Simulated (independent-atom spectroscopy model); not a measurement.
Electron backscattering and penetration of YbAs

Material: YbAs, density 8.903 g/cm³ (from a cell in the Crystallography Open Database). Simulated by single-scattering Monte Carlo in a thick homogeneous target (6000 tracks per energy, so values carry statistical noise): Dirac partial-wave elastic cross sections of free atoms and continuous slowing down by the Joy-Luo formula, without straggling or secondary electrons. Tracks are followed down to 3 % of the beam energy or 100 eV, whichever is larger.

Input settings:

```yaml
task: "sem"
elements: ["Yb", "As"]
counts: [1, 1]
density: 8.903   # g/cm^3
beam_energy: [3, 7, 30]   # keV
tilt: 0   # deg
```

Beam tilt 0° from the normal.

```csv
beam (keV),backscatter coefficient,mean exit energy / beam energy,depth holding 99 % of tracks (nm),median deposition depth (nm),radius holding 90 % of exits (nm)
3,0.40,0.72,65,19,30
7,0.41,0.74,220,63,110
30,0.43,0.75,2100,610,1100
```

Run: 1.3 s of CPU time on 1 thread of Intel(R) Xeon(R) Processor @ 2.60GHz (shared host), peak memory 0.87 GiB.
